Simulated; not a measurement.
The system is MnAs.

```
CELL_PARAMETERS angstrom
3.71000 0.00000 0.00000
-1.85500 3.21295 0.00000
0.00000 0.00000 5.69100
ATOMIC_POSITIONS crystal
As 0.66667 0.33333 0.75000
As 0.33333 0.66667 0.25000
Mn 0.00000 0.00000 0.50000
Mn 0.00000 0.00000 0.00000
```

Base run:

| Item | Value |
| --- | --- |
| Program | unnamed code |
| Functional | PBEsol |
| Potentials or basis | built-in PAW |
| Cutoff | 420 eV (not typed: the program's choice for these potentials) |
| k mesh | 7 × 7 × 4 |
| Occupations | fermi-dirac, width 0.05 eV |
| Spin | collinear spin, ferromagnetic start |
| Starting moments | [0.0, 0.0, 8.0, 8.0] μB |
| Fixed moment | 16 μB |

Its results: pressure 61.4 GPa; site moments As +1.19; Mn +4.89 μB.

**Question.** After a change of settings the same cell gave: pressure -10.0 GPa; site moments As -0.13; Mn +3.03 μB. Which change was it?
A. fixed moment from 16 μB to 4 μB; moments at the start from [0.0, 0.0, 8.0, 8.0] to [0.0, 0.0, 2.0, 2.0]
B. fixed moment from 16 μB to 8 μB; moments at the start from [0.0, 0.0, 8.0, 8.0] to [0.0, 0.0, 4.0, 4.0]
C. fixed moment from 16 μB to 2 μB; moments at the start from [0.0, 0.0, 8.0, 8.0] to [0.0, 0.0, 1.0, 1.0]
D. fixed moment from 16 μB to 6 μB; moments at the start from [0.0, 0.0, 8.0, 8.0] to [0.0, 0.0, 3.0, 3.0]

**Answer.** D.

Caveats: the total moment is fixed, so each spin has its own Fermi level; only a ferromagnetic start was run, and an antiferromagnetic order may lie lower in energy; the PAW data sets come from PBE, with cores solved anew for the run's functional, which leaves a small shift of forces and pressure; the thresholds are loose for stress; the pressure on the cell as given is tens of GPa (some runs).

Runs at the PBE level aren't shown here.

Timing: 7 timed runs behind this (PBEsol single point; inputs of 4 atoms) took 4.9 to 8.8 s of wall time each (median 6.5 s), on 2 threads of Arm Neoverse V1. Launch command: `dft run input.yaml --threads 2 --pin off --max-ram 5632MiB --backend cpu --events-out ev --progress --plain --runs-dir out`. The hosts were shared, and the program was a development build.
